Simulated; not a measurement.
# TaMoW (Fmm2): reference runs

Aim: a first look at TaMoW with PBE, on the cell as given and on a disturbed one.

Everything below comes from runs of the program. Logs are shortened: lines on timing, memory, paths and dates and some standing lists are left out, and cuts for length are marked.

**1. The structure**

Symmetry: Fmm2, No. 42, orthorhombic system. The conventional cell has a = 3.204 Å, b = 4.572 Å, c = 13.494 Å, α = 90.00°, β = 90.00°, γ = 90.00°. W (site symmetry mm2) has 2 Mo at 2.70 Å and 4 W at 2.79 Å and 2 Ta at 2.80 Å as nearest neighbours. Ta (site symmetry mm2) has 2 Mo at 2.78 Å and 4 Ta at 2.79 Å and 2 W at 2.80 Å as nearest neighbours. Mo (site symmetry mm2) is surrounded by 2 W at 2.70 Å and 2 Ta at 2.78 Å and 4 Mo at 2.79 Å.

The cell comes from a database or a generator and needn't be the stable form of this composition.

**2. Single point, PBE**

File input.yaml:

```yaml
crystal:
  lattice:
    - [0.0, 2.28605429, 6.74685179]
    - [1.60194805, 0.0, 6.74685179]
    - [1.60194805, 2.28605429, 0.0]
  atoms:
    - { symbol: W, position: [0.33609378, 0.33609378, 0.66390622] }
    - { symbol: Ta, position: [0.66630794, 0.66630794, 0.33369206] }
    - { symbol: Mo, position: [0.99759927, 0.99759927, 0.00240073] }
hamiltonian:
  xc: pbe
  pseudopotentials: { kind: paw }
kpoints:
  mp_grid: { grid: [10, 10, 10] }
scf:
  occupations: { method: fermi_dirac, width: 0.05 }
output:
  forces: true
  stress: true
  eigenvalues: true
```

Potentials or basis: built-in PAW.

The run is started by

```
> dft run input.yaml --threads 2 --pin off --max-ram 5120MiB --backend cpu --events-out ev --progress --plain --runs-dir out
```

Output:

```text
Warning: RAYON_NUM_THREADS=2 ignored (pool sized by the plan → 2); use --threads N
basis.fft_grid_basis auto: the FFT boxes are laid along the combinations [[1, -1, 0], [0, 1, 0], [0, 0, 1]] of the cell's own vectors, 2.791, 6.934 and 2.791 Å long. The dense box has 20×48×20 points. Along the cell's own vectors, as sized, it would have 48×48×20, 2.40 times as many. basis.fft_grid_basis: typed keeps the cell's own vectors: state it where this run's energies or levels are differenced outside the engine with another run's, or held beside a run that keeps those vectors.
Engine: dft, aarch64-unknown-linux-gnu
Pseudopotentials: kind: paw
Pseudopotential: W, paw, valence charge 14, recommended cutoff 420 eV (normal), W.paw
Pseudopotential: Ta, paw, valence charge 13, recommended cutoff 420 eV (normal), Ta.paw
Pseudopotential: Mo, paw, valence charge 14, recommended cutoff 420 eV (normal), Mo.paw
Functional definition: PBE
  parameter kappa = 0.804
  parameter beta = 0.06672455060314922
  exchange = pbe_x(kappa = kappa, mu = beta*pi^2/3)
  correlation = pbe_c(beta = beta)
Crystal: 3 atoms, lattice volume = 49.416 Å³
Basis set: ecut = 420 eV, 965 PW (Γ), FFT grids on a1−a2, a2, a3, exchange–correlation on 40×96×40 points (8 copies of the dense FFT grid, shifted against one another)
Bands: 25, of which v1, the nominal top of the filled ones, is band 21 counted from 1 (20 counted from 0)
Symmetry: 4 space group operations
Space group: Fmm2 (ITA 42), of the structure as read, at distance tolerance 3.7e-5 Å
k-points: 171 of 1000 (time reversal used)
Non-local potential: W, projectors of the file, l = 0: 3, l = 1: 2, l = 2: 2, l = 3: 1
Non-local potential: Ta, projectors of the file, l = 0: 3, l = 1: 2, l = 2: 2, l = 3: 1
Non-local potential: Mo, projectors of the file, l = 0: 3, l = 1: 2, l = 2: 2, l = 3: 1
PAW form: soft (Blöchl's): semilocal exchange-correlation on the pseudo side does not see the compensation charge
PAW one-centre angular grid: W, 590 points (default); XC on 64 Gauss nodes
PAW one-centre angular grid: Ta, 590 points (default); XC on 64 Gauss nodes
PAW one-centre angular grid: Mo, 590 points (default); XC on 64 Gauss nodes
Initial density: superposition of atomic densities (neutral atoms: chi_scale 0, normalization atom), corrected by the library's trained network
Initial wavefunctions: pseudopotential atomic-orbital guess
Functional: x = pbe(κ = 0.804, μ = 0.2195149727645171), c = pbe(β = 0.06672455060314922)
SCF iter   1: F=—  HF=-25273.357712 eV  |F-HF|=—  |Δ(HF+E_count)|=         —  Δρ=5.77e-3  dr2=7.15e-2  ethr=1.77e-3  ⟨swp⟩=5.1  Hψ=17816  notcnv=0
preconditioner: auto → Kerker (q_TF=auto, 2.645 Å⁻¹)  [metal: Δε(μ)=0.004 eV  Ē_g=4.717 eV  σ=0.050 eV  W_gap=0.02  n_scr=12 (ndim 8)  ℏωp=21.8 eV  f_vac=0.000  D(μ)=1.17/eV (n_scr^D=4)]
SCF iter   2: F=—  HF=-25273.353428 eV  |F-HF|=—  |Δ(HF+E_count)|=   4.28e-3  Δρ=3.03e-3  dr2=2.12e-2  ethr=1.74e-4  ⟨swp⟩=1.0  Hψ=5649  notcnv=0
SCF iter   3: F=—  HF=-25273.351586 eV  |F-HF|=—  |Δ(HF+E_count)|=   1.84e-3  Δρ=3.40e-4  dr2=1.48e-4  ethr=5.17e-5  ⟨swp⟩=1.6  Hψ=4436  notcnv=0
SCF iter   4: F=—  HF=-25273.351543 eV  |F-HF|=—  |Δ(HF+E_count)|=   4.33e-5  Δρ=7.87e-5  dr2=1.52e-5  ethr=3.62e-7  ⟨swp⟩=2.0  Hψ=5584  notcnv=0
SCF iter   5: F=—  HF=-25273.351549 eV  |F-HF|=—  |Δ(HF+E_count)|=   5.70e-6  Δρ=2.24e-5  dr2=4.78e-7  ethr=3.71e-8  ⟨swp⟩=2.0  Hψ=5236  notcnv=0  defer=1
SCF iter   6: F=-25273.351549 eV  HF=-25273.351549 eV  |F-HF|=4.87e-9  |Δ(HF+E_count)|=   7.81e-8  Δρ=3.93e-6  dr2=9.23e-9  ethr=2.44e-10  ⟨swp⟩=5.7  Hψ=17047  notcnv=0
SCF 1 converged in 6 iterations: F = -25273.351549 eV  dr2 = 9.23e-9
SCF converged after 6 iterations
Free energy (F): -25273.351549 eV
Harris-Foulkes:  -25273.351549 eV  (|F-HF|=4.87e-9)
Internal energy: -25273.341736 eV  (E = F + TS)
E sigma→0 (E₀):  -25273.346643 eV
Entropy (-TS):   -0.009813 eV (-3.271 meV/atom)
Fermi energy:    20.521485 eV
--- Per-component energies (eV) ---
  E_band       = -242.792411
  E_kinetic    = 1257.052129
  E_local      = -1965.715881  (includes V_loc(G=0)·N_el)
  E_nonlocal   = 158.565732
  E_hartree    = 680.840453
  E_xc         = -669.162425
  E_vxc        = -672.233867  (∫ρ·V_xc dr)
  E_paw        = -20160.581187  (= ΣΔE_a)
  E_vpaw       = -382.141378  (= ΣTr[D̂ρ^β])
  E_aug_tail   = 0.000131  (compensation charges beyond the density's cutoff)
  E_ewald      = -4574.340687
  E_smearing   = -0.009813  (= −TS)
  E_closure    = 0.000000  (closes the sum)
  Σ components = -25273.351549   (vs F -25273.351549, Δ=0.00e0)
--- Forces (eV/Å), atoms counted from 1 ---
  atom   1  W     -0.00000000     0.00000000    -0.05076805
  atom   2  Ta    -0.00000000     0.00000000    -0.00628879
  atom   3  Mo     0.00000000     0.00000000     0.05712050
  max |Σ_I F_I| component: 6.37e-5 eV/Å
--- Stress (GPa, compression-positive) ---
        1.492719       0.000000       0.000000
        0.000000       2.104201       0.000000
        0.000000       0.000000       2.129790
  P = ⅓ Tr σ = 1.9089 GPa (19.089 kbar)
--- Band table (eV; the first three rows and the last of 171) ---
  k-point 0: bands = ["-53.0980", "-46.5735", "-40.2126", "-17.4385", "-17.0437", "-16.8530", "-14.3811", "-13.9252", "-13.7549", "-13.0935", "-12.6821", "-12.4665", "12.3273", "15.1192", "15.8392", "18.0123", "18.7076", "19.8087", "19.8268", "19.9851", "20.4083", "20.4419", "22.3703", "22.5336", "22.9861"]
  k-point 1: bands = ["-53.0928", "-46.5658", "-40.2028", "-17.4279", "-17.0927", "-16.8905", "-14.3621", "-13.9754", "-13.7925", "-13.0900", "-12.7457", "-12.5155", "12.6812", "15.4367", "16.1324", "18.0367", "18.7237", "19.3221", "19.7093", "19.9310", "20.1152", "20.6073", "22.2002", "22.4519", "22.9026"]
  k-point 2: bands = ["-53.0792", "-46.5457", "-40.1773", "-17.3999", "-17.2667", "-16.9374", "-14.3209", "-14.1548", "-13.8356", "-13.0818", "-12.9738", "-12.5693", "13.6377", "16.0817", "16.7427", "18.0032", "18.5762", "18.8730", "19.1563", "19.6281", "19.8338", "21.4076", "22.0198", "22.3380", "22.8648"]
  k-point 170: bands = ["-53.0980", "-46.5735", "-40.2125", "-17.4459", "-17.0439", "-16.8530", "-14.3380", "-13.9236", "-13.7549", "-13.1324", "-12.6837", "-12.4665", "13.0805", "14.0755", "15.5772", "17.8039", "19.2433", "19.6335", "20.0705", "20.1800", "20.5138", "21.8474", "21.9085", "22.2071", "22.5109"]
```

Wall time 8 s (2 threads of Arm Neoverse V2, shared host); peak memory 0.49 GiB.

What came out:

```
Free energy            : -25273.3515 eV
Pressure               : 1.9 GPa
Largest force          : 0.057 eV/Å
Band gap on the k mesh : none (metal or under the smearing width)
```

Forces in eV/Å, atoms in the order of the input:
```
W    0.000  0.000 -0.051
Ta   0.000  0.000 -0.006
Mo   0.000  0.000  0.057
```

Stress tensor (GPa, compression positive):
```
1.49 0.00 0.00
0.00 2.10 0.00
0.00 0.00 2.13
```

Levels at points of the mesh, in eV from the Fermi level:
```
             k point  band 17  band 18  band 19  band 20  band 21  band 22  band 23  band 24  band 25
  (0.00, 0.00, 0.00)    -1.81    -0.71    -0.69    -0.54    -0.11    -0.08     1.85     2.01     2.46
 (0.00, 0.00, -0.50)    -2.57    -2.00    -0.76    -0.41     1.54     1.75     2.34     2.72     3.36
(0.00, -0.50, -0.50)    -1.88    -1.43    -1.16    -0.88     0.86     1.42     4.21     5.48     5.66
(-0.50, 0.00, -0.50)    -3.62    -2.73     1.38     1.77     1.82     2.45     2.56     3.24     3.77
(-0.50, -0.50, 0.00)    -1.28    -0.89    -0.45    -0.34    -0.01     1.33     1.39     1.69     1.99
```

**3. Single point, PBE (atoms moved at random, drawn with an rms of 0.05 Å)**

File input.yaml:

```yaml
crystal:
  lattice:
    - [0.0, 2.28605429, 6.74685179]
    - [1.60194805, 0.0, 6.74685179]
    - [1.60194805, 2.28605429, 0.0]
  atoms:
    - { symbol: W, position: [0.344863, 0.326763, 0.657717] }
    - { symbol: Ta, position: [0.671748, 0.661644, 0.322363] }
    - { symbol: Mo, position: [0.98016, 1.012232, -0.000454] }
hamiltonian:
  xc: pbe
  pseudopotentials: { kind: paw }
kpoints:
  mp_grid: { grid: [10, 10, 10] }
scf:
  occupations: { method: fermi_dirac, width: 0.05 }
output:
  forces: true
  stress: true
  eigenvalues: true
```

Potentials or basis: built-in PAW.

The run is started by

```
> dft run input.yaml --threads 2 --pin off --max-ram 5120MiB --backend cpu --events-out ev --progress --plain --runs-dir out
```

Run time: 23 s. Hardware: 2 threads of Arm Neoverse V2, shared host; peak memory 0.79 GiB.

Results (log left out):

```yaml
Free_energy: -25273.3333 eV
Pressure: 2.2 GPa
Largest_force: 0.544 eV/Å
Band_gap_on_the_k_mesh: none (metal or under the smearing width)
```

Forces on the atoms (eV/Å):
```
W    0.145 -0.294 -0.128
Ta   0.126 -0.035 -0.210
Mo  -0.271  0.329  0.339
```

Stress tensor (GPa, compression positive):
```
 1.69  0.04 -0.19
 0.04  2.23  0.32
-0.19  0.32  2.61
```

Levels at points of the mesh, in eV from the Fermi level:
| k point | band 19 | band 20 | band 21 | band 22 | band 23 | band 24 |
| --- | --- | --- | --- | --- | --- | --- |
| (0.00, 0.00, 0.00) | -0.71 | -0.51 | -0.10 | -0.09 | 1.83 | 1.99 |
| (0.00, 0.00, -0.50) | -0.76 | -0.42 | 1.54 | 1.66 | 2.40 | 2.82 |
| (0.00, -0.50, 0.00) | -0.76 | -0.42 | 1.55 | 1.70 | 2.37 | 2.74 |
| (0.00, -0.50, -0.50) | -1.15 | -0.85 | 0.89 | 1.41 | 4.21 | 5.46 |
| (-0.50, 0.00, 0.00) | -0.77 | -0.39 | 1.53 | 1.76 | 2.27 | 2.74 |
| (-0.50, 0.00, -0.50) | 1.34 | 1.74 | 1.86 | 2.39 | 2.64 | 3.21 |
| (-0.50, -0.50, 0.00) | -0.47 | -0.38 | -0.01 | 1.33 | 1.41 | 1.69 |
| (-0.50, -0.50, -0.50) | -0.77 | -0.41 | 1.54 | 1.77 | 2.27 | 2.66 |

The run has no spin-orbit coupling, so splittings on Ta, W are missing.
